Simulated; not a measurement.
The system is TiSe2.

```
Se Ti
1.0
     3.53600    0.00000    0.00000
    -1.76800    3.06227    0.00000
     0.00000    0.00000    6.00400
Se Ti
2 1
Direct
  0.66667 0.33333 0.74480
  0.33333 0.66667 0.25520
  0.00000 0.00000 0.00000
```

```yaml
Program: an electronic-structure code
Task: relaxation of cell and atoms
Functional: PBEsol
Potentials_or_basis: built-in PAW
Cutoff: "420 eV (not typed: the program's choice for these potentials)"
k_mesh: 9 × 9 × 5
Occupations: fermi-dirac, width 0.05 eV
Spin: no spin polarisation
```

At the start: volume 21.67 Å³/atom.

**Question.** Where does the relaxation end?

**Answer.** It ends after 6 steps and the volume is 20.69 Å³/atom (-4.5 %); space group P-3m1 (No. 164, to 0.05 Å).

Step by step:
| step | energy change (eV) | largest force (eV/Å) | volume (Å³) |
| --- | --- | --- | --- |
| 1 | 0.0000 | 0.0958 | 65.01 |
| 2 | -0.0048 | 0.1813 | 60.08 |
| 3 | -0.0199 | 0.0028 | 62.40 |
| 4 | -0.0202 | 0.0080 | 62.16 |
| 5 | -0.0202 | 0.0004 | 62.08 |
| 6 | -0.0199 | 0.0004 | 62.08 |

Final structure:
```
CELL_PARAMETERS angstrom
3.47692 0.00000 0.00000
-1.73846 3.01110 0.00000
0.00000 0.00000 5.92991
ATOMIC_POSITIONS crystal
Se 0.66667 0.33333 0.73966
Se 0.33333 0.66667 0.26034
Ti 0.00000 0.00000 0.00000
```

Caveat: the plane-wave basis is chosen anew once the cell has moved, so the energies of steps on either side of that aren't comparable; this functional lacks dispersion, which binds the layers, so the pressure and a relaxed spacing across them are unreliable; the PAW data sets come from PBE, with cores solved anew for the run's functional, which leaves a small shift of forces and pressure.

The PBEsol cell relaxation behind this (3 atoms in its input) took 31 s (wall time) on 2 threads of Arm Neoverse N1, with a peak memory of 0.4 GiB. Launch command: `dft run input.yaml --threads 2 --pin off --max-ram 5632MiB --backend cpu --events-out ev --progress --plain --runs-dir out`. The host was shared, and the program was a development build.
